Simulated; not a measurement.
All numbers below come from DFT PBE, scalar-relativistic, plane waves, PAW. All cells share a 420 eV cutoff and Γ-centred k meshes spaced at most about 0.3 Å⁻¹ (about 0.25 or finer for metals, 2π included). Spin is collinear in cells that carry moments; the others ran without spin or lost their moments.

All energies are static (0 K, no zero-point motion).

Two relaxed structures of RuF₄:

1. (no moments)

```
CELL_PARAMETERS angstrom
5.68279 0.00000 0.00000
0.00000 5.68279 0.00000
0.00000 0.00000 2.63849
ATOMIC_POSITIONS crystal
Ru 0.00000 0.00000 0.00000
F 0.19800 0.19800 0.50000
F 0.80200 0.19800 0.50000
F 0.19800 0.80200 0.50000
F 0.80200 0.80200 0.50000
```

2. (parallel moments up to 1.0 μB)

```
CELL_PARAMETERS angstrom
3.36221 -4.01469 0.00000
3.36221 4.01469 0.00000
0.00000 0.00000 3.15187
ATOMIC_POSITIONS crystal
Ru 0.00000 0.00000 0.00000
F 0.81257 0.81257 0.50000
F 0.18743 0.18743 0.50000
F 0.76955 0.23045 0.00000
F 0.23045 0.76955 0.00000
```

**Question.** Which would you expect to be lower, and how large is the difference?

**Answer.** Cell 2 is lower, by 0.36 eV/atom. Cell 1 has space group P4/mmm (No. 123), 17.0 Å³/atom and no gap on its mesh; cell 2 has space group Cmmm (No. 65), 17.0 Å³/atom and a gap of 0.96 eV. Counting F atoms around Ru (those within 1.25 times the shortest such distance or 1.15 times the sum of covalent radii, 1.27 where that leaves under three; a plus sign parts nearer from farther groups), cell 1 has Ru 8 and cell 2 has Ru 2+4. Their magnetic states differ too, which can make part of the margin. In cell 1, around Ru lie 8 F at 2.07 Å and 2 Ru at 2.64 Å; F has 2 Ru at 2.07 Å, 2 F at 2.25 Å and 2 F at 2.64 Å. In cell 2, Ru has 2 F at 1.85 Å and 4 F at 2.02 Å; F on a site of symmetry 2mm has 2 Ru at 2.02 Å; F on a site of symmetry m2m has 1 Ru at 1.85 Å. Both come from invented guesses. Shaken at random and relaxed again, cell 2 came back. The lowest form computed isn't among them: it has space group P2_1/c (No. 14), 15.4 Å³/atom, is reached from a Materials Project cell and lies 24 meV/atom below the best shown.

No dispersion correction is applied, so the spacing and binding between layers, chains or molecules are poorly described (P4/mmm, Cmmm), and this can change margins and order among such cells. Kohn–Sham gaps at this level usually fall short of measured ones. A magnetic state wasn't ruled out in cells without spin, among them P4/mmm. The magnetic state reached may not be the lowest. Cells without such a test can be saddle points. Some candidate types were left out of the draw beforehand, so a known form may be missing.
